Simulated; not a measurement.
A crystal relaxed with r2SCAN in a PAW code has space group P3m1 (No. 156) and a = 4.166 Å, c = 4.979 Å.

```json
{"atom": "Xx", "site": "1a", "x": "0.0000", "y": "0.0000", "z": "0.9999"}
{"atom": "Ga", "site": "1c", "x": "0.6667", "y": "0.3333", "z": "0.5500"}
{"atom": "Si", "site": "1b", "x": "0.3333", "y": "0.6667", "z": "0.4475"}
{"atom": "H", "site": "1c", "x": "0.6667", "y": "0.3333", "z": "0.8994"}
```

r2SCAN gives an indirect gap of 0.69 eV, from k = (-0.021, 0.008, -1/2) to M; the least direct gap is 1.45 eV at M. HSE06 gives an indirect gap of 0.94 eV, from k = (-0.021, 0.008, -1/2) to M; the least direct gap is 1.72 eV at M. Meshes: r2SCAN 12×12×6, HSE06 6×6×4. r2SCAN's ε∞ is 13.6 along x and y, 10.1 along z.

Problem. Which element is Xx?
A. Mg
B. Sr
C. Ba
D. Ca

Solution. B. Xx is Sr: SrGaSiH (started from an entry of an open crystallographic database) with hydrogen sites as listed. Around Sr lie 3 H at 2.46 Å and 6 Si at 3.28–3.65 Å; around Ga lie 1 H at 1.74 Å and 3 Si at 2.46 Å; around Si lie 3 Ga at 2.46 Å and 6 Sr at 3.28–3.65 Å; around H lie 1 Ga at 1.74 Å and 3 Sr at 2.46 Å.

The values are computed, spin-unpolarised, and not measurements.

Where an edge lies off the special points, it is a point of the mesh or the k point where a search put PBE's edge or least direct gap, reused for the other functionals, whose own edges may lie a little apart.

Coordinates of k points refer to the reciprocal vectors of the primitive cell of the runs.

The meshes of the hybrids are coarse, so their gaps aren't converged to the digits shown.

Timing: 8 timed runs behind this (inputs of 4 atoms) took 4.3 s to 2.8 min of wall time each (median 14 s), on 2 threads of Intel Xeon 6975P-C (Granite Rapids). Among them: PBE band structure, 5.7 s; PBE relaxation, 6.4 s; r2SCAN single point, 8.6 s; r2SCAN relaxation, 20 s; HSE06 single point, 66 s. This isn't a like-for-like benchmark. The hosts were shared, so the times are rough. The program was a development build.
